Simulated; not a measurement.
# VS2: moment against volume, part 2 of 2

Aim: scale the cell of VS2 and follow its moments, with and without spin polarisation. The runs shown use LAPW and crystal datasets. Companion runs by PAW are cited. Its runs: free moments (LAPW); volume scaled by 0.8 (LAPW); volume scaled by 0.85 (LAPW and crystal datasets); volume scaled by 0.85, no spin polarisation (LAPW); volume scaled by 1.18 (LAPW and crystal datasets).

DFT PBE; a Materials Project cell. «Crystal datasets» are all-electron PAW datasets made for this crystal. The steps go on from the part before.

### 8 Volume scaled by 1.18, crystal datasets

Input file input.yaml:

```yaml
crystal:
  lattice:
    - [3.4551265418, 0.0, 0.0]
    - [-1.7275632709, 2.9922273585, 0.0]
    - [0.0, 0.0, 6.2696063115]
  atoms:
    - { symbol: V, position: [0.0, 0.0, 0.0], spin: -2.0 }
    - { symbol: S, position: [0.6666666667, 0.3333333333, 0.76062333] }
    - { symbol: S, position: [0.3333333333, 0.6666666667, 0.23937667] }
magnetization:
  spin_polarized: true
kpoints:
  mp_grid: { grid: [9, 9, 5] }
scf:
  occupations: { method: fermi_dirac, width: 0.05 }
  lower_state_search: "off"
hamiltonian:
  xc: pbe
  pseudopotentials: { kind: all_electron, datasets: crystal }
output:
  forces: true
  stress: true
  eigenvalues: false
```

Command:

```console
$ dft run input.yaml --threads 2 --pin off --max-ram 6144MiB --backend cpu --events-out ev --progress --plain --runs-dir out
```

What it wrote:

```text
settings of this run that can trade accuracy for cost: output.eigenvalues: false. Do not mix this run's numbers with those of runs without the same settings; the input reference describes each key
hamiltonian.pseudopotentials.datasets: crystal makes datasets for this crystal and solves the spheres of its atoms anew in each pass: cutoff 260.0 eV, the density's 1040.0 eV; for an error of 0.50 meV an atom under PBE, 1.5 meV for the cell; an energy difference from a run of another recipe may be off by several times the error for the cell, under r2SCAN by more, where some 0.1 meV an atom stays at smaller errors; S in spheres of 1.148 Å, 6 of its electrons in bands; V in spheres of 1.344 Å, 13 of its electrons in bands
band count auto-derived: 19 (N_el = 25.0; filled up to band 13; 18 by the electrons, moments and atoms)
Engine: dft
Pseudopotentials: kind: all_electron
Pseudopotential: V, paw, valence charge 13, recommended cutoff 260 eV (normal), Koelling and Harmon's equation, gaussian nucleus
Pseudopotential: S, paw, valence charge 6, recommended cutoff 260 eV (normal), Koelling and Harmon's equation, gaussian nucleus
Functional definition: PBE
  parameter kappa = 0.804
  parameter beta = 0.06672455060314922
  exchange = pbe_x(kappa = kappa, mu = beta*pi^2/3)
  correlation = pbe_c(beta = beta)
Crystal: 3 atoms, lattice volume = 64.818 Å³
Basis set: ecut = 260 eV, 635 PW (Γ), exchange–correlation on 40×40×72 points (8 copies of the dense FFT grid, shifted against one another)
Bands: 19, of which v1, the nominal top of the filled ones, is band 13 counted from 1 (12 counted from 0)
Symmetry: 12 space group operations
Space group: P-3m1 (ITA 164), of the structure as read, at distance tolerance 4.0e-5 Å
Magnetic group: BNS 164.85 (UNI 1315), of the structure as read, at distance tolerance 4.0e-5 Å
k-points: 50 of 405
Non-local potential: V, projectors of the file, l = 0: 2, l = 1: 2, l = 2: 2
Non-local potential: S, projectors of the file, l = 0: 1, l = 1: 1, l = 2: 2
PAW form: soft (Blöchl's): semilocal exchange-correlation on the pseudo side does not see the compensation charge
PAW one-centre angular grid: V, 590 points (default); XC on its mesh's 1939 points in the sphere
PAW one-centre angular grid: S, 110 points (default); XC on its mesh's 1929 points in the sphere
Initial density: superposition of atomic densities (chi_scale 0.1, normalization cell, long waves kept (reshape's long-wave potential 0.07 eV rms))
Starting moments: Σ|m| = 2 μB on 1 of 3 sites
Initial wavefunctions: pseudopotential atomic-orbital guess
Functional: x = pbe(κ = 0.804, μ = 0.2195149727645171), c = pbe(β = 0.06672455060314922)
iter 1 solved again at ethr=6.05e-2 eV; its pass at ethr=1.00e-1 eV (dr2=1.51e1 eV) is discarded
SCF iter   1: F=—  HF=-47561.875598 eV  |F-HF|=—  |Δ(HF+E_count)|=         —  Δρ=1.03e-1 (↑3.29e-2 ↓1.03e-1)  dr2=1.52e1  dr2_m=1.01e0  M=-0.986 μB ∫|m|=1.152 μB  β_m=0.30  ethr=6.05e-2  ⟨swp⟩=2.0  Hψ=9944  notcnv=0
preconditioner: auto → Kerker (q_TF=auto, 2.328 Å⁻¹)  [metal: Δε(μ)=0.024 eV  Ē_g=9.223 eV  σ=0.050 eV  W_gap=0.12  n_scr=22 (ndim 8)  ℏωp=19.0 eV  f_vac=0.014  D(μ)=1.88/eV (n_scr^D=10)]
spin=Collinear: Kerker preconditioning applied to the charge; magnetization (m = ρ↑ − ρ↓) channel mixes plain (no charge-response kernel on spin).
iter 2 solved again at ethr=3.94e-3 eV; its pass at ethr=6.05e-2 eV (dr2=9.85e-1 eV) is discarded
SCF iter   2: F=—  HF=-47559.815553 eV  |F-HF|=—  |Δ(HF+E_count)|=    2.06e0  Δρ=2.93e-2 (↑1.63e-2 ↓2.93e-2)  dr2=9.66e-1  dr2_m=1.74e-1  M=-1.019 μB ∫|m|=1.563 μB  β_m=0.30  ethr=3.94e-3  ⟨swp⟩=2.7  Hψ=8090  notcnv=0  defer=2
SCF iter   3: F=—  HF=-47559.696291 eV  |F-HF|=—  |Δ(HF+E_count)|=   1.19e-1  Δρ=2.17e-2 (↑1.22e-2 ↓2.17e-2)  dr2=5.83e-1  dr2_m=9.38e-2  M=-1.011 μB ∫|m|=1.563 μB  β_m=0.30  ethr=3.87e-3  ⟨swp⟩=2.0  Hψ=3800  notcnv=0
SCF iter   4: F=—  HF=-47559.541109 eV  |F-HF|=—  |Δ(HF+E_count)|=   1.55e-1  Δρ=1.09e-2 (↑1.09e-2 ↓6.18e-3)  dr2=2.51e-1  dr2_m=2.59e-2  M=-1.041 μB ∫|m|=1.654 μB  β_m=1.00  ethr=2.33e-3  ⟨swp⟩=3.2  Hψ=4112  notcnv=0  defer=1
SCF iter   5: F=—  HF=-47559.586689 eV  |F-HF|=—  |Δ(HF+E_count)|=   4.56e-2  Δρ=7.86e-3 (↑4.15e-3 ↓7.86e-3)  dr2=1.24e-1  dr2_m=3.25e-3  M=-1.000 μB ∫|m|=1.627 μB  β_m=0.30  ethr=1.00e-3  ⟨swp⟩=2.7  Hψ=4688  notcnv=0  defer=1
SCF iter   6: F=—  HF=-47559.594434 eV  |F-HF|=—  |Δ(HF+E_count)|=   7.74e-3  Δρ=9.50e-3 (↑4.99e-3 ↓9.50e-3)  dr2=2.75e-1  dr2_m=3.37e-3  M=-1.042 μB ∫|m|=1.742 μB  β_m=1.00  ethr=4.95e-4  ⟨swp⟩=3.1  Hψ=4648  notcnv=0  defer=2
SCF iter   7: F=—  HF=-47559.577519 eV  |F-HF|=—  |Δ(HF+E_count)|=   1.69e-2  Δρ=2.27e-3 (↑1.47e-3 ↓2.27e-3)  dr2=1.03e-2  dr2_m=1.18e-3  M=-1.007 μB ∫|m|=1.704 μB  β_m=0.30  ethr=4.95e-4  ⟨swp⟩=2.6  Hψ=3877  notcnv=0
SCF iter   8: F=—  HF=-47559.582813 eV  |F-HF|=—  |Δ(HF+E_count)|=   5.29e-3  Δρ=1.83e-3 (↑1.83e-3 ↓9.95e-4)  dr2=9.65e-3  dr2_m=2.55e-4  M=-1.013 μB ∫|m|=1.712 μB  β_m=0.30  ethr=4.11e-5  ⟨swp⟩=3.0  Hψ=4270  notcnv=0  defer=2
Mixer restart at iter 8: flushing history
spin-set hold released at iteration 8 (site moments contracting): the magnetisation degrees of freedom join the quasi-Newton model from the next iteration; the mixer history was flushed
SCF iter   9: F=—  HF=-47559.583527 eV  |F-HF|=—  |Δ(HF+E_count)|=   7.14e-4  Δρ=2.40e-3 (↑7.54e-4 ↓2.40e-3)  dr2=5.51e-3  dr2_m=9.72e-4  M=-1.005 μB ∫|m|=1.686 μB  β_m=0.41  ethr=3.86e-5  ⟨swp⟩=2.6  Hψ=3736  notcnv=0
SCF iter  10: F=—  HF=-47559.586607 eV  |F-HF|=—  |Δ(HF+E_count)|=   3.08e-3  Δρ=1.06e-3 (↑1.06e-3 ↓4.69e-4)  dr2=2.48e-3  dr2_m=2.10e-4  M=-1.009 μB ∫|m|=1.691 μB  β_m=0.41  ethr=2.20e-5  ⟨swp⟩=2.1  Hψ=4336  notcnv=0
SCF iter  11: F=—  HF=-47559.587509 eV  |F-HF|=—  |Δ(HF+E_count)|=   9.02e-4  Δρ=9.03e-4 (↑9.03e-4 ↓3.94e-4)  dr2=2.77e-3  dr2_m=7.08e-5  M=-1.009 μB ∫|m|=1.682 μB  β_m=0.43  ethr=9.94e-6  ⟨swp⟩=2.0  Hψ=3253  notcnv=0
SCF iter  12: F=—  HF=-47559.587723 eV  |F-HF|=—  |Δ(HF+E_count)|=   2.15e-4  Δρ=3.59e-4 (↑2.82e-4 ↓3.59e-4)  dr2=3.51e-4  dr2_m=4.29e-5  M=-1.007 μB ∫|m|=1.666 μB  β_m=0.43  ethr=9.94e-6  ⟨swp⟩=2.0  Hψ=3266  notcnv=0
SCF iter  13: F=—  HF=-47559.587779 eV  |F-HF|=—  |Δ(HF+E_count)|=   5.57e-5  Δρ=2.53e-4 (↑2.53e-4 ↓2.10e-4)  dr2=2.87e-4  dr2_m=2.00e-5  M=-1.007 μB ∫|m|=1.664 μB  β_m=0.71  ethr=1.40e-6  ⟨swp⟩=2.1  Hψ=4038  notcnv=0
SCF iter  14: F=—  HF=-47559.587880 eV  |F-HF|=—  |Δ(HF+E_count)|=   1.01e-4  Δρ=1.24e-4 (↑7.25e-5 ↓1.24e-4)  dr2=8.06e-5  dr2_m=7.98e-7  M=-1.007 μB ∫|m|=1.655 μB  β_m=0.73  ethr=1.15e-6  ⟨swp⟩=3.0  Hψ=3757  notcnv=0
SCF iter  15: F=—  HF=-47559.587880 eV  |F-HF|=—  |Δ(HF+E_count)|=   8.78e-7  Δρ=3.69e-5 (↑2.37e-5 ↓3.69e-5)  dr2=7.35e-6  dr2_m=2.76e-7  M=-1.007 μB ∫|m|=1.653 μB  β_m=0.84  ethr=3.22e-7  ⟨swp⟩=2.0  Hψ=3250  notcnv=0
SCF iter  16: F=—  HF=-47559.587882 eV  |F-HF|=—  |Δ(HF+E_count)|=   1.36e-6  Δρ=2.34e-5 (↑2.34e-5 ↓1.57e-5)  dr2=1.30e-6  dr2_m=1.67e-8  M=-1.007 μB ∫|m|=1.653 μB  β_m=0.92  ethr=2.94e-8  ⟨swp⟩=3.0  Hψ=3843  notcnv=0
SCF iter  17: F=—  HF=-47559.587882 eV  |F-HF|=—  |Δ(HF+E_count)|=   1.04e-7  Δρ=1.78e-5 (↑4.05e-6 ↓1.78e-5)  dr2=6.82e-7  dr2_m=3.12e-8  M=-1.007 μB ∫|m|=1.653 μB  β_m=0.96  ethr=5.22e-9  ⟨swp⟩=2.7  Hψ=3352  notcnv=0
SCF iter  18: F=—  HF=-47559.587882 eV  |F-HF|=—  |Δ(HF+E_count)|=   8.87e-8  Δρ=2.13e-5 (↑7.26e-6 ↓2.13e-5)  dr2=1.01e-6  dr2_m=3.01e-8  M=-1.007 μB ∫|m|=1.653 μB  β_m=0.92  ethr=2.73e-9  ⟨swp⟩=2.0  Hψ=3244  notcnv=0
SCF iter  19: F=-47559.587882 eV  HF=-47559.587882 eV  |F-HF|=3.62e-8  |Δ(HF+E_count)|=   6.47e-8  Δρ=3.02e-6 (↑3.02e-6 ↓1.99e-6)  dr2=2.66e-8  dr2_m=2.77e-10  M=-1.007 μB ∫|m|=1.653 μB  ethr=2.73e-9  ⟨swp⟩=2.5  Hψ=3292  notcnv=0
SCF 1 converged in 19 iterations: F = -47559.587878 eV  dr2 = 2.66e-8
  Residual-converged pass: ⟨swp⟩=3.7  Hψ=4069  notcnv=0  max |occ|·‖R‖ = 6.4e-6 eV (tolerance 6.5e-6 eV)  dr2=2.95e-8  dr2_m=2.76e-10  dr2_onsite=2.30e-8  max |Δocc| = 6.1e-10
SCF converged after 19 iterations
Magnetization: -1.0070 μB (11.9965 up, 13.0035 down)
Absolute magnetization: 1.6532 μB (∫|ρ↑−ρ↓|)
Spin contamination: 0.0515 ħ² per cell (⟨S²⟩ above its minimum at these occupations)
Per-site moments (μB) at R_I (Å): [(-1.135427949343811, 1.0297385554577796), (0.12867306288598437, 1.0297385554577796), (0.12867306288598437, 1.0297385554577796)]
Free energy (F): -47559.587878 eV
Harris-Foulkes:  -47559.587878 eV  (|F-HF|=3.62e-8)
Internal energy: -47559.576582 eV  (E = F + TS)
E sigma→0 (E₀):  -47559.582230 eV
Entropy (-TS):   -0.011296 eV (-3.765 meV/atom)
Past the cutoff: the bands carry plane waves up to 1.75 times it, of which those up to 1.5 times it add -0.000495 eV an atom, each by itself; the spheres take 0.000108 eV an atom off the energy for waves past 1.75 times it
By the cutoff:   a pressure is off by up to 0.005 GPa (1.2 times the spheres' own share and the shells' term, over an atom's volume, and 0.004 GPa: a bound that held against runs at twice the plane waves)
Past the cutoffs: a stress includes 0.0009 GPa for waves and charges beyond them, in addition to the slope of what the spheres take
In the spheres:  the bands' charges fall short by 7.7e-7 e at most (sound up to 1e-3)
Fermi energy:    6.681831 eV
--- Per-component energies (eV) ---
  The terms above E_closure are by the made datasets' own strengths, without shells solved beside the bands.
--- Forces (eV/Å), atoms counted from 1 ---
  atom   1  V      0.00000000     0.00000000     0.00000000
  atom   2  S      0.00000000     0.00000000     1.47022267
  atom   3  S     -0.00000000    -0.00000000    -1.47022267
  max |Σ_I F_I| component: 4.44e-16 eV/Å
--- Stress (GPa, compression-positive) ---
      -11.723770      -0.000000      -0.000000
       -0.000000     -11.723770      -0.000000
       -0.000000      -0.000000     -10.708287
  P = ⅓ Tr σ = -11.3853 GPa (-113.853 kbar)
settings of this run that can trade accuracy for cost: output.eigenvalues: false. Do not mix this run's numbers with those of runs without the same settings; the input reference describes each key
```

Run time: 12 s. Hardware: 2 threads of Arm Neoverse V1, shared host; peak memory 0.63 GiB.

Result: total moment -1.01 μB; site moments V1 -1.14, S2 0.13, S3 0.13 μB; pressure -11.39 GPa.

### 9 Side by side

The PAW rows are taken from companion runs at the same settings.

```
          method  volume ×          start  largest site moment (μB)  total moment (μB)  pressure (GPa)  gain by magnetism (meV/atom)
            LAPW       0.8        moments                      0.00               0.00            33.6                             –
            LAPW      0.85        no spin                         –                  –            21.0                             –
            LAPW      0.85        moments                      0.00               0.00            21.0                           0.0
            LAPW         1        moments                      0.73              -0.71            -0.7                             –
            LAPW      1.18        moments                      1.24              -1.01           -11.4                             –
             PAW      0.72        no spin                         –                  –            62.8                             –
             PAW      0.72        moments                      0.00               0.00            62.8                           0.0
             PAW       0.8        no spin                         –                  –            33.6                             –
             PAW       0.8        moments                      0.00               0.00            33.6                           0.0
             PAW      0.85        no spin                         –                  –            21.0                             –
             PAW      0.85        moments                      0.00               0.00            21.0                           0.0
             PAW       0.9        no spin                         –                  –            11.4                             –
             PAW       0.9        moments                      0.00               0.00            11.4                           0.0
             PAW       0.9  small moments                      0.00               0.00            11.4                           0.0
             PAW      0.95        no spin                         –                  –             4.0                             –
             PAW      0.95        moments                      0.46              -0.54             4.6                           1.9
             PAW         1        no spin                         –                  –            -1.6                             –
             PAW         1        moments                      0.65              -0.70            -0.7                           6.3
             PAW      1.05        no spin                         –                  –            -6.0                             –
             PAW      1.05        moments                      0.79              -0.80            -4.9                          12.1
             PAW       1.1        no spin                         –                  –            -9.3                             –
             PAW       1.1        moments                      0.96              -0.93            -7.8                          19.4
             PAW       1.1  small moments                      0.96              -0.93            -7.8                          19.4
             PAW      1.18        no spin                         –                  –           -13.0                             –
             PAW      1.18        moments                      1.13              -1.01           -11.4                          34.4
             PAW      1.18  small moments                      1.13              -1.01           -11.4                          34.4
crystal datasets      0.85        moments                      0.00               0.00            21.0                             –
crystal datasets      1.18        moments                      1.14              -1.01           -11.4                             –
```

### 10 Outcome

The summary covers parts 1 to 2.

| quantity | value |
| --- | --- |
| total moment at 0.72 (PAW) | 0.00 μB |
| total moment at 1 (PAW) | 0.70 μB |
| total moment at 1.18 (PAW) | 1.01 μB |
| moments appear by | 0.95 of the volume |

What this shows: By PAW the total moment runs from 0.00 μB at 0.72 of the volume to 1.01 μB at 1.18. By PAW a moment holds from 0.95 of the volume on; compression widens the bands and works against it. At the given cell magnetism adds +0.9 GPa to the pressure. Other magnetic orders may lie lower; this is the state that the run reached. The k mesh (9×9×5) wasn't tested for convergence.
